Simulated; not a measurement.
**AlGaAs2: the gap under pressure**

AlGaAs2, R3m, a = 4.057 Å, c = 19.872 Å. The structure is a Materials Project entry; whether it is the stable form wasn't checked. The program: PBE, PAW, 420 eV, Γ-centred 12×12×12 mesh on 4 atoms, Gaussian smearing 0.02 eV; no spin polarisation. Cell and atoms are relaxed at each pressure, and no other structure is tried, so the rows at high pressure may lie past a change of phase. The gap is sought over the whole zone. The pressures are the targets, met within 0.04 GPa.

| P (GPa) | gap y (eV) |
| --- | --- |
| -3.0 | 0.365 |
| 0.0 | ? |
| 3.0 | 0.934 |
| 8.0 | 1.268 |
| 15.0 | 1.186 |

**Question.** Fit y = E0 + αP + βP² to the other rows and predict the missing gap.

**Answer.** Least squares on the rows shown. y = 0.7057 + 0.1034 P − 0.004718 P². So α = 103.4 meV/GPa at zero pressure. At P = 0.0 the fit asked for gives 0.706 eV. The run gave 0.683 eV, so the fit is 0.023 eV too high, within the rms miss on the fitted rows (0.028 eV). Note that among the fitted rows a band edge sits at another point of the zone at 15 GPa than at zero pressure, so one curve spans more than one gap.

Spin-orbit coupling is left out; it would lift a valence top of As p states by 0.1 to 0.15 eV. Semilocal functionals give gaps under the measured ones; changes of the gap mostly carry over better.

Run times: 9 of the runs behind this (inputs of 4 atoms) needed 49 s to 3.2 min of wall time each (median 65 s), on 1 to 4 threads of Arm Neoverse V2. For example: PBE cell relaxation, 58 s on 4 threads. The hosts were shared, so the times are rough. The program was a development build.
